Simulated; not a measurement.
# AlAs: from supercell energies to defect levels (Li interstitial)

Theory: DFT PBE, scalar-relativistic, plane waves, PAW. Run with 420 eV cutoff, 2×2×2 k-mesh, shifted by half a step, Gaussian smearing of 0.01 eV, collinear spin in charge 0 alone.

Host crystal, relaxed:

```yaml
crystal:
  lattice:
    - [4.04165, 0.00000, 0.00000]
    - [-2.02083, 3.50017, 0.00000]
    - [0.00000, 0.00000, 6.64117]
  atoms:
    - { symbol: Al, position: [0.33333, 0.66667, 0.00070] }
    - { symbol: Al, position: [0.66667, 0.33333, 0.50070] }
    - { symbol: As, position: [0.33333, 0.66667, 0.37530] }
    - { symbol: As, position: [0.66667, 0.33333, 0.87530] }
```

The Li interstitial was set at (0.000, 0.000, 0.429) of the host cell, in a supercell of 36 sites (846 Å³), relaxed at fixed cell in each charge q, from a start with the atoms near it displaced at random. In charges +1, 0 some atom moved by up to 1.5 Å, so the relaxed defect can differ in kind from the start: near the site, 3 As at 2.36 Å, 3 Al at 2.38 Å became 3 As at 2.61 Å, 3 Al at 2.80 Å (charge +1); 3 As at 2.61 Å, 3 Al at 2.79 Å (charge 0). The host's Kohn–Sham gap is 1.70 eV and its static dielectric constant 11.5 (mean). For each charge: the supercell's free energy over the neutral one with q electrons exchanged at the valence band top, F(q) − F(0) + qE_v; the image-charge term; and the term that aligns the potential far from the defect with the host's.

| q | F(q) − F(0) + qE_v (eV) | image charge (eV) | alignment (eV) |
| --- | --- | --- | --- |
| +1 | -1.943 | 0.189 | 0.071 |
| 0 | 0.000 | 0.000 | 0.000 |

Task: Add the terms and find the levels between neighbouring charges, ε(q/q′) = [A(q′) − A(q)]/(q − q′), with and without the two corrections.

Result: A(q): -1.683 eV for +1, 0.000 eV for 0.
```json
{"level": "(+1/0)", "corrected (eV over E_v)": "1.68", "uncorrected (eV)": "1.94"}
```

As a check, a point charge in a simple cubic cell of this volume has q²αe²/(2εL) = 0.188 q² eV (e² = 14.40 eV Å, α = 2.837, L = 9.46 Å); the shape of the real cell and the anisotropy of ε can change it somewhat. The term grows as q², so it pushes donor levels down and acceptor levels up.

Task: Which of these charges is lowest with the Fermi level at the valence band top, at mid-gap and at the conduction band bottom?

Result: The line A(q) + qE_F that lies lowest gives the charge: +1 at E_F = 0.00 eV, +1 at E_F = 0.85 eV, 0 at E_F = 1.70 eV. Charges beyond those computed could lie lower near the band edges.

Task: The neutral defect forms at 0.73 eV with atoms taken from and returned to the elements. What are the formation energies at those three Fermi levels, and what share of sites would hold the defect at 1200 K with E_F at mid-gap, if the host still stood at that temperature?

Result: E_f = E_f(0) + A(q) + qE_F = -0.96, -0.11, 0.73 eV. With E_f this low the dilute formula fails: the defect would form in large numbers and pin the Fermi level, or these chemical potentials lie outside the host's range of stability. This is the Li-rich limit; a poorer supply of Li, or a competing compound of it, raises E_f. The small cell and the narrow Kohn–Sham gap leave errors of tenths of an eV or more.

This wurtzite form isn't the usual stable structure of the compound.

Cost: 6 of the runs behind this needed 1.9 s to 8.5 min of wall time each (median 11 s), on 1 to 4 threads of Intel Xeon 6975P-C (Granite Rapids) or Intel Xeon at 2.8 GHz (Skylake/Cascade Lake), where recorded. Of these: PBE single point (36 atoms), 5.8 s on 4 threads; PBE relaxation (2 runs, 37 atoms), 55 s to 8.5 min each on 4 threads. Launch command of the longest: `dft run input.yaml --threads 4 --pin off --max-ram 10240MiB --backend cpu --events-out ev --progress --plain --runs-dir out`. Each time covers all that its run computed. Some machines were shared, and the program was a development build.
